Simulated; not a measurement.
# NbRu (Pm-3m): further runs, part 2 of 2

### 3 Single point, PBEsol, non-collinear spin, ferromagnetic start, 15.17 Å³/atom (volume scaled by 0.94)

The input, input.yaml:

```yaml
crystal:
  lattice:
    - [3.1190021702, 0.0, 0.0]
    - [0.0, 3.1190021702, 0.0]
    - [0.0, 0.0, 3.1190021702]
  atoms:
    - { symbol: Ru, position: [0.5, 0.5, 0.5], spin: 1.0, spin_axis: [0.707107, 0.707107, 0.0] }
    - { symbol: Nb, position: [0.0, 0.0, 0.0] }
kpoints:
  mp_grid: { grid: [6, 6, 6] }
scf:
  occupations: { method: fermi_dirac, width: 0.05 }
hamiltonian:
  xc: pbesol
  pseudopotentials: { kind: all_electron, lapw: { basis_error: 0.0005 } }
magnetization:
  noncollinear: true
output:
  forces: true
  stress: true
  eigenvalues: true
```

Potentials or basis: all-electron LAPW, scalar-relativistic.

Started as:

```
$ dft run input.yaml --threads 1 --pin off --max-ram 2560MiB --backend cpu --events-out ev --progress --plain --runs-dir out
```

Standard output:

```text
Warning: RAYON_NUM_THREADS=1 ignored (pool sized by the plan → 1); use --threads N
LAPW: plane waves up to 8.531 Å⁻¹, error target 5.0e-4 eV per atom; small_component_spin mean_spin; Nb in spheres of 1.324 Å, 31 of its electrons in bands, Dirac shells []; Ru in spheres of 1.377 Å, 26 of its electrons in bands, Dirac shells [] (how accurate: hamiltonian.pseudopotentials.lapw.basis_error, Limitations)
Engine: dft, x86_64-unknown-linux-gnu
Pseudopotentials: kind: all_electron
Pseudopotential: Ru, LAPW, valence charge 26, lapw/all_electron/scalar/gaussian/Ru, Koelling and Harmon's equation, gaussian nucleus
Pseudopotential: Nb, LAPW, valence charge 31, lapw/all_electron/scalar/gaussian/Nb, Koelling and Harmon's equation, gaussian nucleus
Functional definition: PBEsol
  exchange = pbesol_x
  correlation = pbesol_c
this run first makes a single point of its starting geometry on two collinear spin channels, or without spin where it has no moments, for its own SCFs to start from. `scf.lower_state_search: off` leaves that single point out
Crystal: 2 atoms, lattice volume = 30.342 Å³
Basis set: ecut = 277.29290709413516 eV, 305 PW (Γ), exchange–correlation at level 2
Bands: 35, of which v1, the nominal top of the filled ones, is band 29 counted from 1 (28 counted from 0)
Symmetry: 48 space group operations
Space group: Pm-3m (ITA 221), of the structure as read, at distance tolerance 3.1e-5 Å
Magnetic group: BNS 221.92 (UNI 1594), of the structure as read, at distance tolerance 3.1e-5 Å
k-points: 20 of 216
Non-local potential: Ru, projectors of the file, none
Non-local potential: Nb, projectors of the file, none
Initial density: superposition of atomic densities (chi_scale 0.1, normalization cell)
Starting moments: Σ|m| = 1 μB on 1 of 2 sites
Initial wavefunctions: plane waves of lowest kinetic energy (no species holds an atomic orbital)
Functional: x = pbesol(κ = 0.804, μ = 0.12345679012345678), c = pbesol(β = 0.046)
iter 1 solved again at ethr=2.79e-3 eV; its pass at ethr=1.00e-1 eV (dr2=1.59e0 eV) is discarded
SCF iter   1: F=—  HF=-227123.105366 eV  |F-HF|=—  |Δ(HF+E_count)|=         —  Δρ=4.01e-2 (↑3.12e-2 ↓4.01e-2)  dr2=1.59e0  dr2_m=7.96e-2  M=0.278 μB ∫|m|=0.292 μB  β_m=0.30  ethr=2.79e-3  ⟨swp⟩=2.0  Hψ=8625  notcnv=0
[... 33 lines left out ...]
WARN: the starting moments were not kept: the SCF closed with an absolute magnetisation of 4.8e-6 μB, where they sum to 1 μB in size (1 site). That is at most 0.1 of that sum. Measured as dr2_m measures the in/out step, that magnetisation stands 2.8e-12 eV from none, at or under the dr2_threshold of 1.0e-7 eV: it is no larger than a step whose dr2_m would equal this threshold. The system may hold no moment; this SCF shows only that its start led to no more than that. This SCF took its magnetisation from a saved state (the deck's checkpoint.read, a session's seed or a resume), or from the single point or search that the run made first, and not from the starting moments. Where the run's atoms have moved since that state, how it is taken is a key of its own (checkpoint.density_extrapolation: follow_atoms, where typed, takes the whole of its magnetisation to them with its atoms, but for some exceptions; the density_extrapolation keyword of a session's seed is the same key). To be rid of a resumed run's state, run its deck in a fresh run directory. To be rid of the state of a single point that the run made first, give starting moments in the input or, where a deck that gives them still makes one, type scf.lower_state_search: off. To try another start, run it without that state.
SCF 2 converged in 2 iterations: F = -227122.202044 eV  dr2 = 1.79e-11
SCF converged after 2 iterations
Stability not checked: this state was not tested for a lower state beside it, because this non-collinear magnet's GGA is evaluated by the locally collinear projection, under which the energy is not smooth in the magnetisation (locally_collinear_gga; see scf.lower_state_search)
Magnetization: |M| = 0.0000 μB,  M = (-0.0000, -0.0000, +0.0000) μB
Absolute magnetization: 0.0000 μB (∫|m|)
Moment direction: held on its axis by an average over the rotations of spin about it
  site 0: m = (-0.0000, -0.0000, +0.0000) μB, |m| = 0.0000 μB  (R = 1.38 Å)
  site 1: m = (-0.0000, -0.0000, +0.0000) μB, |m| = 0.0000 μB  (R = 1.32 Å)
Free energy (F): -227122.202044 eV
Harris-Foulkes:  -227122.202044 eV  (|F-HF|=1.46e-10)
Internal energy: -227122.175677 eV  (E = F + TS)
E sigma→0 (E₀):  -227122.188861 eV
Entropy (-TS):   -0.026367 eV (-13.184 meV/atom)
Fermi energy:    24.160770 eV
--- Per-component energies (eV) ---
  E_band       = -6935.529949
  E_kinetic    = 235613.592670
  E_xc         = -6761.878421
  E_electrostatic = -455973.889926  (all electrons and nuclei)
  E_smearing   = -0.026367  (= −TS)
  E_closure    = 0.000000  (closes the sum)
  E_atoms      = -227100.850426  (free atoms, spherical and without spin; not in F)
  Σ components = -227122.202044   (vs F -227122.202044, Δ=0.00e0)
  Basis errors (estimates in eV, not in F): energy 1.2e-4 per atom: plane waves 9.8e-5 (5.1e-5 summed), levels above the bands 1.0e-77, relativity 2.0e-8, radial functions 2.3e-5, core shells 4.4e-7; eigenvalues (radial functions only) 1.5e-6; not estimated: angular momenta, meshes, grids; target (lapw.basis_error) 5.0e-4; muffin-tin radii Nb 1.324 Å, Ru 1.377 Å
--- Forces (eV/Å), atoms counted from 1 ---
  atom   1  Ru     0.00000000     0.00000000     0.00000000
  atom   2  Nb    -0.00000000     0.00000000    -0.00000000
  max |Σ_I F_I| component: 1.36e-25 eV/Å
--- Stress (GPa, compression-positive) ---
        5.964530      -0.000000       0.000000
       -0.000000       5.964530       0.000000
        0.000000       0.000000       5.964530
  P = ⅓ Tr σ = 5.9645 GPa (59.645 kbar)
--- Band table (eV; the first three rows and the last of 20) ---
  k-point 0: bands = ["-411.1223", "-411.1223", "-319.2604", "-319.2604", "-319.2604", "-319.2604", "-319.2604", "-319.2604", "-245.8075", "-245.8075", "-245.8075", "-245.8075", "-245.7665", "-245.7665", "-245.7665", "-245.7665", "-245.7665", "-245.7665", "-169.1258", "-169.1258", "-169.1258", "-169.1258", "-169.1205", "-169.1205", "-169.1205", "-169.1205", "-169.1205", "-169.1205", "-48.9317", "-48.9317", "-31.2294", "-31.2294", "-18.9326", "-18.9326", "-18.9326", "-18.9326", "-18.9326", "-18.9326", "-7.1196", "-7.1196", "-7.1196", "-7.1196", "-7.1196", "-7.1196", "16.3624", "16.3624", "18.0312", "18.0312", "18.0312", "18.0312", "21.7314", "21.7314", "21.7314", "21.7314", "21.7314", "21.7314", "25.0617", "25.0617", "25.0617", "25.0617", "27.8687", "27.8687", "27.8687", "27.8687", "27.8687", "27.8687", "32.8647", "32.8647", "32.8647", "32.8647"]
  k-point 1: bands = ["-411.1223", "-411.1223", "-319.2604", "-319.2604", "-319.2604", "-319.2604", "-319.2604", "-319.2604", "-245.8075", "-245.8075", "-245.8075", "-245.8075", "-245.7665", "-245.7665", "-245.7665", "-245.7665", "-245.7665", "-245.7665", "-169.1258", "-169.1258", "-169.1258", "-169.1258", "-169.1205", "-169.1205", "-169.1205", "-169.1205", "-169.1205", "-169.1205", "-48.9293", "-48.9293", "-31.2219", "-31.2219", "-18.9591", "-18.9590", "-18.9277", "-18.9277", "-18.9277", "-18.9277", "-7.2456", "-7.2456", "-7.1187", "-7.1187", "-7.1187", "-7.1187", "16.9742", "16.9742", "18.3405", "18.3405", "18.5340", "18.5340", "21.6974", "21.6974", "21.6974", "21.6974", "21.9383", "21.9383", "24.3644", "24.3644", "25.3138", "25.3138", "26.4958", "26.4958", "26.4958", "26.4958", "27.4475", "27.4475", "31.3552", "31.3552", "34.8958", "34.8958"]
  k-point 2: bands = ["-411.1223", "-411.1223", "-319.2604", "-319.2604", "-319.2604", "-319.2604", "-319.2604", "-319.2604", "-245.8075", "-245.8075", "-245.8075", "-245.8075", "-245.7665", "-245.7665", "-245.7665", "-245.7665", "-245.7665", "-245.7665", "-169.1258", "-169.1258", "-169.1258", "-169.1258", "-169.1205", "-169.1205", "-169.1205", "-169.1205", "-169.1205", "-169.1205", "-48.9245", "-48.9245", "-31.2069", "-31.2069", "-19.0114", "-19.0114", "-18.9179", "-18.9179", "-18.9179", "-18.9179", "-7.4907", "-7.4907", "-7.1170", "-7.1170", "-7.1170", "-7.1170", "18.4932", "18.4932", "19.2138", "19.2139", "19.5910", "19.5910", "21.7296", "21.7296", "21.7296", "21.7296", "22.4532", "22.4532", "22.8000", "22.8000", "24.6852", "24.6852", "24.6852", "24.6852", "25.6505", "25.6505", "26.5312", "26.5312", "29.1532", "29.1532", "38.6067", "38.6067"]
  k-point 19: bands = ["-411.1223", "-411.1223", "-319.2604", "-319.2604", "-319.2604", "-319.2604", "-319.2604", "-319.2604", "-245.8075", "-245.8075", "-245.8075", "-245.8075", "-245.7665", "-245.7665", "-245.7665", "-245.7665", "-245.7665", "-245.7665", "-169.1258", "-169.1258", "-169.1258", "-169.1258", "-169.1205", "-169.1205", "-169.1205", "-169.1205", "-169.1205", "-169.1205", "-48.9043", "-48.9043", "-31.1141", "-31.1141", "-19.0307", "-19.0307", "-19.0307", "-19.0307", "-19.0307", "-19.0307", "-7.5146", "-7.5146", "-7.5146", "-7.5146", "-7.5146", "-7.5146", "20.5722", "20.5722", "20.5722", "20.5722", "20.5722", "20.5722", "21.1133", "21.1133", "21.1133", "21.1133", "21.1133", "21.1133", "24.0073", "24.0073", "24.0073", "24.0073", "27.8169", "27.8169", "27.8169", "27.8169", "31.5728", "31.5728", "34.4685", "34.4685", "34.4685", "34.4685"]
```

It took 70 s on 1 thread of Intel Xeon Platinum 8488C (Sapphire Rapids), shared host; peak memory 0.67 GiB.

Results:

- Free energy: -227122.2020 eV
- Pressure: 6.0 GPa
- Band gap on the k mesh: none (metal or under the smearing width)
- Net moment: 0.00 μB per cell
- Absolute moment: 0.00 μB per cell

Caveat: the k mesh is thin for a metal, which can move the energy by tens of meV per atom; the starting moments weren't kept.

### 4 Single point, PBEsol, non-collinear spin, ferromagnetic start, 15.49 Å³/atom (volume scaled by 0.96)

Edit input.yaml of step 3 so:

```diff
@@ -2,5 +2,5 @@
   lattice:
-    - [3.1190021702, 0.0, 0.0]
-    - [0.0, 3.1190021702, 0.0]
-    - [0.0, 0.0, 3.1190021702]
+    - [3.1409676979, 0.0, 0.0]
+    - [0.0, 3.1409676979, 0.0]
+    - [0.0, 0.0, 3.1409676979]
   atoms:
```

Started as:

```
$ dft run input.yaml --threads 1 --pin off --max-ram 2560MiB --backend cpu --events-out ev --progress --plain --runs-dir out
```

It took 68 s on 1 thread of Intel Xeon Platinum 8488C (Sapphire Rapids), shared host; peak memory 0.66 GiB.

It converged, with:

```yaml
Free_energy: -227122.2144 eV
Pressure: 0.3 GPa
Band_gap_on_the_k_mesh: none (metal or under the smearing width)
Net_moment: 0.00 μB per cell
Absolute_moment: 0.00 μB per cell
```

Caveat: the k mesh is thin for a metal, which can move the energy by tens of meV per atom; the starting moments weren't kept.

### 5 Single point, PBEsol, non-collinear spin, ferromagnetic start, 15.82 Å³/atom (volume scaled by 0.98)

Edit input.yaml of step 4 so:

```diff
@@ -2,5 +2,5 @@
   lattice:
-    - [3.1409676979, 0.0, 0.0]
-    - [0.0, 3.1409676979, 0.0]
-    - [0.0, 0.0, 3.1409676979]
+    - [3.1626302286, 0.0, 0.0]
+    - [0.0, 3.1626302286, 0.0]
+    - [0.0, 0.0, 3.1626302286]
   atoms:
```

Started as:

```
$ dft run input.yaml --threads 1 --pin off --max-ram 2560MiB --backend cpu --events-out ev --progress --plain --runs-dir out
```

Run time: 66 s. Hardware: 1 thread of Intel Xeon Platinum 8488C (Sapphire Rapids), shared host; peak memory 0.63 GiB.

Results (log left out):

| Property | Result |
| --- | --- |
| Free energy | -227122.2051 eV |
| Pressure | -4.8 GPa |
| Band gap on the k mesh | none (metal or under the smearing width) |
| Net moment | 0.00 μB per cell |
| Absolute moment | 0.00 μB per cell |

Caveat: the k mesh is thin for a metal, which can move the energy by tens of meV per atom; the starting moments weren't kept.

### 6 Single point, PBEsol, non-collinear spin, ferromagnetic start, 16.14 Å³/atom

Edit input.yaml of step 5 so:

```diff
@@ -2,5 +2,5 @@
   lattice:
-    - [3.1626302286, 0.0, 0.0]
-    - [0.0, 3.1626302286, 0.0]
-    - [0.0, 0.0, 3.1626302286]
+    - [3.184, 0.0, 0.0]
+    - [0.0, 3.184, 0.0]
+    - [0.0, 0.0, 3.184]
   atoms:
```

Potentials or basis: all-electron LAPW, scalar-relativistic.

Started as:

```
$ dft run input.yaml --threads 1 --pin off --max-ram 2560MiB --backend cpu --events-out ev --progress --plain --runs-dir out
```

It took 67 s on 1 thread of Intel Xeon Platinum 8488C (Sapphire Rapids), shared host; peak memory 0.66 GiB.

Results (log left out):

```
Free energy            : -227122.1764 eV
Pressure               : -9.4 GPa
Band gap on the k mesh : none (metal or under the smearing width)
Net moment             : 0.00 μB per cell
Absolute moment        : 0.00 μB per cell
```

Caveat: the k mesh is thin for a metal, which can move the energy by tens of meV per atom; the starting moments weren't kept.

### 7 Single point, PBEsol, non-collinear spin, ferromagnetic start, 16.46 Å³/atom (volume scaled by 1.02)

Edit input.yaml of step 6 so:

```diff
@@ -2,5 +2,5 @@
   lattice:
-    - [3.184, 0.0, 0.0]
-    - [0.0, 3.184, 0.0]
-    - [0.0, 0.0, 3.184]
+    - [3.2050867072, 0.0, 0.0]
+    - [0.0, 3.2050867072, 0.0]
+    - [0.0, 0.0, 3.2050867072]
   atoms:
```

Started as:

```
$ dft run input.yaml --threads 1 --pin off --max-ram 2560MiB --backend cpu --events-out ev --progress --plain --runs-dir out
```

Wall time 71 s (1 thread of Intel Xeon Platinum 8488C (Sapphire Rapids), shared host); peak memory 0.65 GiB.

The run converged. Its results:

| Property | Result |
| --- | --- |
| Free energy | -227122.1303 eV |
| Pressure | -13.4 GPa |
| Band gap on the k mesh | none (metal or under the smearing width) |
| Net moment | 0.00 μB per cell |
| Absolute moment | 0.00 μB per cell |

Caveat: the k mesh is thin for a metal, which can move the energy by tens of meV per atom; the starting moments weren't kept.

### 8 Single point, PBEsol, non-collinear spin, ferromagnetic start, 16.79 Å³/atom (volume scaled by 1.04)

Edit input.yaml of step 7 so:

```diff
@@ -2,5 +2,5 @@
   lattice:
-    - [3.2050867072, 0.0, 0.0]
-    - [0.0, 3.2050867072, 0.0]
-    - [0.0, 0.0, 3.2050867072]
+    - [3.2258995418, 0.0, 0.0]
+    - [0.0, 3.2258995418, 0.0]
+    - [0.0, 0.0, 3.2258995418]
   atoms:
```

Started as:

```
$ dft run input.yaml --threads 1 --pin off --max-ram 2560MiB --backend cpu --events-out ev --progress --plain --runs-dir out
```

Wall time 75 s (1 thread of Intel Xeon Platinum 8488C (Sapphire Rapids), shared host); peak memory 0.65 GiB.

The run converged. Its results:

* Free energy: -227122.0687 eV
* Pressure: -17.1 GPa
* Band gap on the k mesh: none (metal or under the smearing width)
* Net moment: 0.00 μB per cell
* Absolute moment: 0.00 μB per cell

Caveat: the k mesh is thin for a metal, which can move the energy by tens of meV per atom; the starting moments weren't kept.

### 9 Single point, PBEsol, non-collinear spin, ferromagnetic start, 17.11 Å³/atom (volume scaled by 1.06)

Edit input.yaml of step 8 so:

```diff
@@ -2,5 +2,5 @@
   lattice:
-    - [3.2258995418, 0.0, 0.0]
-    - [0.0, 3.2258995418, 0.0]
-    - [0.0, 0.0, 3.2258995418]
+    - [3.2464472266, 0.0, 0.0]
+    - [0.0, 3.2464472266, 0.0]
+    - [0.0, 0.0, 3.2464472266]
   atoms:
```

Potentials or basis: all-electron LAPW, scalar-relativistic.

Started as:

```
$ dft run input.yaml --threads 1 --pin off --max-ram 2560MiB --backend cpu --events-out ev --progress --plain --runs-dir out
```

Run time: 1.9 min. Hardware: 1 thread of Intel Xeon Platinum 8488C (Sapphire Rapids), shared host; peak memory 0.72 GiB.

The run converged. Its results:

```yaml
Free_energy: -227121.9933 eV
Pressure: -20.3 GPa
Band_gap_on_the_k_mesh: none (metal or under the smearing width)
Net_moment: 0.16 μB per cell
Absolute_moment: 0.18 μB per cell
```

Caveat: the k mesh is thin for a metal, which can move the energy by tens of meV per atom.

### 10 Equation of state, PBEsol, non-collinear spin, ferromagnetic start

Potentials or basis: all-electron LAPW, scalar-relativistic.

This step only gathers the single runs of the series.

Results:

```yaml
Equilibrium_volume: 15.51 Å³/atom
Bulk_modulus: 257 GPa
Pressure_derivative_of_the_bulk_modulus: 4.4
```

Energy against volume, from the lowest point:
```csv
volume (Å³/atom),energy (meV/atom)
15.171,6.19
15.494,0.00
15.817,4.66
16.139,19.02
16.462,42.06
16.785,72.87
17.108,110.55
```

Caveat: the starting moments weren't kept.

### 11 The reference run

An earlier run on the cell as given: functional PBE; potentials or basis all-electron LAPW, scalar-relativistic; cutoff 247 eV (chosen from the basis error); basis error allowed 0.001 eV/atom; k mesh 8 × 8 × 8; occupations fermi-dirac, width 0.05 eV; no spin polarisation.

- Pressure: -2.1 GPa
- Band gap on the k mesh: none (metal or under the smearing width)
